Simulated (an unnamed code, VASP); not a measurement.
Given: the input of a run of the unnamed code on CdO (Monteponite).

input.yaml

```yaml
crystal:
  lattice:
    - [0.0, 2.3495, 2.3495]
    - [2.3495, 0.0, 2.3495]
    - [2.3495, 2.3495, 0.0]
  atoms:
    - { symbol: Cd, position: [0.0, 0.0, 0.0] }
    - { symbol: O, position: [0.5, 0.5, 0.5] }
hamiltonian:
  xc: pbe
  pseudopotentials: { kind: paw }
kpoints:
  mp_grid: { grid: [10, 10, 10] }
scf:
  occupations: { method: gaussian, width: 0.015 }
output:
  forces: true
  stress: true
  eigenvalues: true
```

Potentials or basis: unnamed-code PAW.

The run is started by

```console
$ dft run input.yaml --threads 2 --pin off --max-ram 5632MiB --backend cpu --events-out ev --progress --plain --runs-dir out
```

Q: Translate it to VASP 6.6.1. Potentials there: VASP PAW PBE potentials, release 64 (Cd, O).

A: As run (the cutoff follows the program's own potentials):

The input INCAR:

```
ALGO = Normal
EDIFF = 1E-6
ENCUT = 520
GGA = PE
ISIF = 2
ISMEAR = 0
LASPH = T
LCHARG = F
LREAL = F
LWAVE = F
NELM = 80
PREC = Accurate
SIGMA = 0.015
```

Contents of KPOINTS:

```
k-points
0
Gamma
  10 10 10
```

Contents of POSCAR:

```
CdO
1.0
    0.0000000000      2.3495000000      2.3495000000
    2.3495000000      0.0000000000      2.3495000000
    2.3495000000      2.3495000000      0.0000000000
Cd O
1 1
Direct
    0.0000000000      0.0000000000      0.0000000000
    0.5000000000      0.5000000000      0.5000000000
```

Potentials or basis: VASP PAW PBE potentials, release 64 (Cd, O).

The run is started by

```bash
$ cat potpaw_PBE.64/Cd/POTCAR potpaw_PBE.64/O/POTCAR > POTCAR
$ mpirun -np 1 vasp_std > vasp.out
```

Both were run:

|  | VASP | unnamed code | unnamed code less VASP |
| --- | --- | --- | --- |
| gap on the k mesh at the Fermi level (eV) | none | none | - |
| pressure (GPa) | 7.6 | 6.1 | -1.53 |

A gap of «none» marks a metal or a gap that the smearing closes. The functional is the same, so the differences come from potentials, cutoffs and numerics. The two sets of potentials don't hold the same shells in valence.

Caveats: this crystal is a semiconductor, whose small gap the functional closes, so the metal is an error of the method; the pressure holds a Pulay correction of +0.5 GPa for the finite cutoff (unnamed code).

Time and hardware:

|  | unnamed code | VASP |
| --- | --- | --- |
| wall time | 0.74 s | not given |
| run on | 2 threads | 1 core |
| processor | Arm Neoverse V1 | AMD EPYC 9R45 (Zen 5) |
| launch command | `dft run input.yaml --threads 2 --pin off --max-ram 5632MiB --backend cpu --events-out ev --progress --plain --runs-dir out` | `mpirun -np 1 vasp_std > vasp.out` |

Each run was timed once on a host shared with other jobs, which can slow it. A time includes anything else that the run computed. The unnamed code was a development build.
